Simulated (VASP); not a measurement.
Write an ASE script for VASP 6.6.1 that does the following.

```
Task                   : single point
Functional             : PBE
Potentials or basis    : VASP PAW PBE potentials, release 64 (Cs_sv, Sb, Ag, Cl)
Cutoff                 : 520 eV
k mesh                 : 5 × 5 × 5
Occupations            : gaussian, width 0.1 eV
Spin                   : no spin polarisation
Further INCAR settings : ALGO = Normal; EDIFF = 1.00e-07; NBANDS = 49
```

Cs2AgSbCl6:

```xyz
10
Lattice="0.0000 5.3320 5.3320 5.3320 0.0000 5.3320 5.3320 5.3320 0.0000" Properties=species:S:1:pos:R:3 pbc="T T T"
Cs    7.9980    7.9980    7.9980
Cs    2.6660    2.6660    2.6660
Sb    0.0000    0.0000    0.0000
Ag    5.3320    5.3320    5.3320
Cl    5.3320    5.3320    8.0378
Cl    5.3320    5.3320    2.6262
Cl    5.3320    8.0378    5.3320
Cl    8.0378    5.3320    5.3320
Cl    5.3320    2.6262    5.3320
Cl    2.6262    5.3320    5.3320
```

One way to write it, as run:

run.py

```python
from ase import Atoms
from ase.calculators.vasp import Vasp
from ase.dft.bandgap import bandgap

atoms = Atoms(
    ['Cs', 'Cs', 'Sb', 'Ag', 'Cl', 'Cl', 'Cl', 'Cl', 'Cl', 'Cl'],
    cell=[[0.0, 5.332, 5.332], [5.332, 0.0, 5.332], [5.332, 5.332, 0.0]],
    scaled_positions=[[0.75, 0.75, 0.75], [0.25, 0.25, 0.25], [0.0, 0.0, 0.0], [0.5, 0.5, 0.5], [0.75373, 0.75373, 0.24627], [0.24627, 0.24627, 0.75373], [0.75373, 0.24627, 0.75373], [0.24627, 0.75373, 0.75373], [0.24627, 0.75373, 0.24627], [0.75373, 0.24627, 0.24627]],
    pbc=True,
)
calc = Vasp(
    directory='calc',
    xc='pbe',
    pp='PBE',
    setups='recommended',
    prec='Accurate',
    encut=520,
    ediff=1e-07,
    ismear=0,
    sigma=0.1,
    lreal=False,
    lasph=True,
    nelm=100,
    algo='Normal',
    isif=2,
    lwave=False,
    lcharg=True,
    lelf=True,
    lvhar=True,
    kpts=[5, 5, 5],
    gamma=True,
    nbands=49,
)
atoms.calc = calc

print('energy (eV):', atoms.get_potential_energy())
print('free energy (eV):', atoms.get_potential_energy(force_consistent=True))
print('forces (eV/A):')
print(atoms.get_forces())
print('stress (eV/A^3, Voigt):', atoms.get_stress())
print('Fermi level (eV):', calc.get_fermi_level())
gap, top, bottom = bandgap(calc)
print('band gap (eV):', gap, 'from (spin, k, band)', top, 'to', bottom)
```

Potentials or basis: VASP PAW PBE potentials, release 64 (Cs_sv, Sb, Ag, Cl).

Launch:

```sh
$ python run.py
```

Results of the run:

```json
{
  "Pressure": "1.6 GPa",
  "Largest force": "0.224 eV/Å",
  "Band gap on the k mesh": "1.54 eV, indirect (least direct gap 2.39 eV)"
}
```

Caveat: spin-orbit coupling is left out, which moves the levels of the heavy elements; an odd mesh through Γ misses points on the zone boundary, where band edges often lie.

Run time: 4.8 min on 1 thread of AMD EPYC 7R43 64-Core Processor (Zen 3), on a shared host, peak memory 0.47 GiB.
